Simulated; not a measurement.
BaGa2H2: convergence with k mesh

BaGa2H2:

```xyz
5
Lattice="4.5286 0.0000 0.0000 -2.2643 3.9219 0.0000 0.0000 0.0000 4.8991" Properties=species:S:1:pos:R:3 pbc="T T T"
Ba    0.0000    0.0000    0.0000
Ga    2.2643    1.3073    2.6063
Ga    0.0000    2.6146    2.2928
H     2.2643    1.3073    4.2955
H     0.0000    2.6146    0.6036
```

```yaml
Program: an electronic-structure code
Task: convergence study
Functional: LDA
Potentials_or_basis: built-in PAW
Cutoff: "420 eV (not typed: the program's choice for these potentials)"
k_mesh: 2 × 2 × 2
Occupations: gaussian, width 0.1 eV
Spin: no spin polarisation
```

These are the settings of the first run; the series varies k mesh, with any setting tied to it.

Hardware: 2 threads of Arm Neoverse V2 (shared host).

Q: The values tried are 2 × 2 × 2, 3 × 3 × 2, 3 × 3 × 3, 4 × 4 × 3, 5 × 5 × 4, 6 × 6 × 5, 8 × 8 × 6, 9 × 9 × 8, 11 × 11 × 9, loosest first. From which on does the gap on the mesh stay within 0.01 eV of the tightest run that finished?

A: From 4 × 4 × 3 on.

```
     k mesh  energy less the tightest run, at zero smearing (meV/atom)  pressure (GPa)  largest force (eV/Å)  gap on the mesh (eV)  SCF cycles  CPU time (s)  peak memory (GiB)
  2 × 2 × 2                                                     221.82           -3.91                 0.331                 0.000           8           1.1               0.31
  3 × 3 × 2                                                      74.80           -2.85                 0.118                 0.000           6           1.2               0.31
  3 × 3 × 3                                                      57.47           -3.98                 0.201                 0.248           7           1.4               0.32
  4 × 4 × 3                                                      16.05           -3.97                 0.017                 0.000           7           1.6               0.32
  5 × 5 × 4                                                       6.63           -3.66                 0.038                 0.000           8           2.9               0.35
  6 × 6 × 5                                                       2.08           -3.60                 0.039                 0.000           7           3.8               0.36
  8 × 8 × 6                                                       0.52           -3.56                 0.043                 0.000           8           6.8               0.39
  9 × 9 × 8                                                       0.18           -3.56                 0.043                 0.000           7            11               0.42
11 × 11 × 9                                                       0.00           -3.54                 0.043                 0.000           8            16               0.47
```

Against the tightest run, the energy stays within 1 meV/atom from 8 × 8 × 6 on; the pressure stays within 0.1 GPa from 6 × 6 × 5 on; the largest force stays within 0.005 eV/Å from 5 × 5 × 4 on. Meshes of other sizes hit other points, so gaps and Fermi surfaces needn't settle smoothly. The tightest run that finished is the yardstick and may itself not be fully converged.

Caveat, for the tightest run too: the PAW data sets come from PBE, with cores solved anew for the run's functional, which leaves a small shift of forces and pressure. Spin-orbit coupling is left out, which matters for the levels of Ba.
